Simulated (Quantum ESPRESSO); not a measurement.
Crystal: SiC (Moissanite 3C).

```
CELL_PARAMETERS angstrom
0.00000 2.17900 2.17900
2.17900 0.00000 2.17900
2.17900 2.17900 0.00000
ATOMIC_POSITIONS crystal
Si 0.00000 0.00000 0.00000
C 0.75000 0.75000 0.75000
```

Base run:

```yaml
Program: Quantum ESPRESSO 7.5
Functional: SCAN
Potentials_or_basis: SG15 PBE 1.2
Cutoff: 1197 eV
Density_cutoff: 4789 eV
k_mesh: 8 × 8 × 8
Occupations: fermi-dirac, width 0.05 eV
Spin: no spin polarisation
```

Its results: band gap on the k mesh 1.69 eV, indirect (least direct gap 5.04 eV).

**Question.** The run is repeated on the same cell with these changes: functional from SCAN to PBE; cutoff from 1197 eV to 952 eV; density cutoff from 4789 eV to 3810 eV. What comes out?

**Answer.** Band gap on the k mesh 1.38 eV, indirect (least direct gap 4.53 eV).

SCAN gives the wider gap, since meta-GGAs in the generalised Kohn-Sham scheme recover part of the derivative discontinuity.

Not every run made on this cell is shown here.

Wall-clock times with 2 atoms in the input: PBE single point, 2.5 s on 2 MPI ranks of Intel Xeon Platinum 8559C (Emerald Rapids); SCAN band structure, 2.7 min on 2 MPI ranks of Arm Neoverse V1. This isn't a like-for-like benchmark. The hosts were shared with other jobs, which can slow a run.
